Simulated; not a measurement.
## BiRh (P6_3/mmc): electronic heat capacity and spin susceptibility from the density of states

All numbers below come from DFT PBEsol, scalar-relativistic, plane waves, PAW.

Settings: cutoff 420 eV, Γ-centred mesh 12×12×8 on the computed 4-atom cell, Gaussian smearing of 0.10 eV; no spin polarisation.

Relaxed cell: P6_3/mmc, a = 4.111 Å, b = 4.111 Å, c = 5.636 Å, α = 90.00°, β = 90.00°, γ = 120.00°, 4 atoms in the primitive cell. Whether it is the stable form of this composition wasn't checked.

The density of states at the Fermi level is 2.603 states/eV in the cell of 4 atoms (2 formula units; both spins, tetrahedra on a 18×18×12 mesh).

Q: What Sommerfeld coefficient and Pauli susceptibility does this give?

A: Per formula unit N(E_F) = 1.302 states/eV. γ = (π²/3) k_B² N(E_F) N_A = 2.357 mJ/(mol K²) per state/eV, so γ = 3.1 mJ/(mol K²), a mole of formula units. χ_P = μ_B² N(E_F) N_A = 3.23×10⁻⁵ emu/mol per state/eV gives 4.2×10⁻⁵ emu/mol. This is the bare band result: a measured γ of the same phase is as a rule larger by a factor 1 + λ from phonons and spin fluctuations, the spin part of χ is larger by the Stoner factor, and a measured χ also holds orbital and core terms. N(E_F) at one energy is sensitive to the mesh where the density of states has sharp peaks.

Spin-orbit coupling is left out, which matters for the bands of heavy elements.

A run of the PBEsol single point behind this (4 atoms in its input) needed 79 s of wall time on one thread of Arm Neoverse V1, with a peak memory of 0.72 GiB. Command: `dft run input.yaml --threads 1 --pin off --max-ram 2560MiB --backend cpu --events-out ev --progress --plain --runs-dir out`. The host was shared, so the time is rough. The program was a development build.
